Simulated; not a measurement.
The system is NiSe (Sederholmite).

```xyz
4
Lattice="3.6613 0.0000 0.0000 -1.8307 3.1708 0.0000 0.0000 0.0000 5.3562" Properties=species:S:1:pos:R:3 pbc="T T T"
Se    1.8307    1.0569    4.0171
Se    0.0000    2.1139    1.3391
Ni    0.0000    0.0000    2.6781
Ni    0.0000    0.0000    0.0000
```

Base run:

```yaml
Program: an electronic-structure code
Functional: RPBE
Potentials_or_basis: built-in PAW
Cutoff: "420 eV (not typed: the program's choice for these potentials)"
k_mesh: 8 × 8 × 5
Occupations: fermi-dirac, width 0.05 eV
Spin: collinear spin, ferromagnetic start
Starting_moments: "[0.0, 0.0, 1.0, 1.0] μB"
```

Its results: band gap on the k mesh none (metal or under the smearing width); pressure 3.1 GPa; net moment 0.00 μB per cell.

Task: The run is repeated on the same cell with these changes: functional from RPBE to PBE; cutoff from 420 eV (not typed: the program's choice for these potentials) to 350 eV. What comes out?

Result: Band gap on the k mesh none (metal or under the smearing width); pressure -0.1 GPa; net moment 0.00 μB per cell.

PBE binds more tightly than RPBE, so the same cell stands under less pressure.

Caveats: the starting moments weren't kept; the PAW data sets come from PBE, with cores solved anew for the run's functional, which leaves a small shift of forces and pressure (some runs); the cutoff lies under the one recommended for these potentials (some runs).

Wall-clock times with 4 atoms in the input: PBE single point, 4.7 s; RPBE band structure, 14 s. They ran on 2 threads of Arm Neoverse V2. Launch command: `dft run input.yaml --threads 2 --pin off --max-ram 5120MiB --backend cpu --events-out ev --progress --plain --runs-dir out`. Each time covers all that its run computed. The hosts were shared, and the program was a development build.
